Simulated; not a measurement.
Here is a calculation.

File input.yaml:

```yaml
crystal:
  lattice:
    - [4.1328681392, 0.0, 0.0]
    - [-2.0664340696, 3.5791687991, 0.0]
    - [0.0, 0.0, 5.008752]
  atoms:
    - { symbol: Ge, position: [0.319027, 0.644651, 0.75131] }
    - { symbol: Ge, position: [0.674087, 0.325299, 0.255623] }
    - { symbol: Fe, position: [0.319604, 0.660934, 0.248332], spin: 3.0 }
    - { symbol: Fe, position: [0.669165, 0.340055, 0.745016], spin: 3.0 }
    - { symbol: Fe, position: [-0.008895, -0.006289, 0.501967], spin: 3.0 }
    - { symbol: Fe, position: [0.008388, 0.003602, 0.003548], spin: 3.0 }
kpoints:
  mp_grid: { grid: [8, 8, 6] }
scf:
  occupations: { method: fermi_dirac, width: 0.05 }
hamiltonian:
  xc: pbesol
  pseudopotentials: { kind: all_electron, lapw: { basis_error: 0.001 } }
magnetization:
  spin_polarized: true
output:
  forces: true
  stress: true
  eigenvalues: true
  populations: true
```

Potentials or basis: all-electron LAPW, scalar-relativistic.

Run with:

```sh
$ dft run input.yaml --threads 4 --pin off --max-ram 14336MiB --backend cpu --events-out ev --progress --plain --runs-dir out
```

(1) Predict the net moment.

(2) What does it give for the band gap on the k mesh?

(3) Predict the largest force.

Results:

(1) 7.61 μB per cell.

(2) none (metal or under the smearing width).

(3) 0.872 eV/Å.

The PBEsol single point behind this (6 atoms in its input) took 11 min on 4 threads of Arm Neoverse V2, with a peak memory of 4.2 GiB. The host was shared, so the time is rough. The program was a development build.
